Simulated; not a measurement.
A (001) slab of relaxed bulk CsCl (Fm-3m, not its usual structure, 44.27 Å³/atom, gap on the mesh 4.84 eV), 3 planes in a 4×1 cell with the lowest 1 held; added atoms sit on lattice sites of the next plane. A dipole correction is on. The surface energy is the mean of the held and the free face; step energies are per length and the mean of the stripe's two steps, which run along the shortest translation of the plane; step and island energies count from the flat slab and bulk atoms.

All numbers below come from an electronic-structure code, DFT PBE, scalar-relativistic, plane waves, PAW.

Settings: cutoff 420 eV, Γ-centred mesh 2×6×1 on the computed 24-atom cell, Gaussian smearing of 0.05 eV; no spin polarisation.

Start (flat slab):

```
CELL_PARAMETERS angstrom
20.01198 0.00000 0.00000
0.00000 5.00299 0.00000
0.00000 0.00000 22.61295
ATOMIC_POSITIONS crystal
Cs 0.00000 0.00000 0.06633
Cs 0.12500 0.50000 0.22278
Cl 0.00000 0.00000 0.22278
Cl 0.12500 0.50000 0.06633
Cs 0.25000 0.00000 0.06633
Cs 0.37500 0.50000 0.22278
Cl 0.25000 0.00000 0.22278
Cl 0.37500 0.50000 0.06633
Cs 0.50000 0.00000 0.06633
Cs 0.62500 0.50000 0.22278
Cl 0.50000 0.00000 0.22278
Cl 0.62500 0.50000 0.06633
Cs 0.75000 0.00000 0.06633
Cs 0.87500 0.50000 0.22278
Cl 0.75000 0.00000 0.22278
Cl 0.87500 0.50000 0.06633
Cs 0.00000 0.00000 0.37922
Cl 0.12500 0.50000 0.37922
Cs 0.25000 0.00000 0.37922
Cl 0.37500 0.50000 0.37922
Cs 0.50000 0.00000 0.37922
Cl 0.62500 0.50000 0.37922
Cs 0.75000 0.00000 0.37922
Cl 0.87500 0.50000 0.37922
```

Q: Give the relaxed structure and its energy.

A: The free energy falls by 0 meV/atom.

```
surface energy (J/m²) : 0.09
gap on the mesh (eV)  : 4.62
```

Relaxed structure:
```xyz
24
Lattice="20.0120 0.0000 0.0000 0.0000 5.0030 0.0000 0.0000 0.0000 22.6130" Properties=species:S:1:pos:R:3 pbc="T T T"
Cs    0.0000    0.0000    1.5000
Cs    2.5015    2.5015    4.9974
Cl    0.0000    0.0000    4.9990
Cl    2.5015    2.5015    1.5000
Cs    5.0030    5.0030    1.5000
Cs    7.5045    2.5015    4.9974
Cl    5.0030    5.0030    4.9990
Cl    7.5045    2.5015    1.5000
Cs   10.0060    5.0030    1.5000
Cs   12.5075    2.5015    4.9974
Cl   10.0060    5.0030    4.9990
Cl   12.5075    2.5015    1.5000
Cs   15.0090    5.0030    1.5000
Cs   17.5105    2.5015    4.9974
Cl   15.0090    5.0030    4.9990
Cl   17.5105    2.5015    1.5000
Cs    0.0000    0.0000    8.4978
Cl    2.5015    2.5015    8.4937
Cs    5.0030    5.0030    8.4978
Cl    7.5045    2.5015    8.4937
Cs   10.0060    5.0030    8.4978
Cl   12.5075    2.5015    8.4937
Cs   15.0090    5.0030    8.4978
Cl   17.5105    2.5015    8.4937
```

Spin-orbit coupling is left out, which matters for the bands of heavy elements.

It took 4.3 min on 4 threads of Arm Neoverse V2, on a shared host, peak memory 5.4 GiB.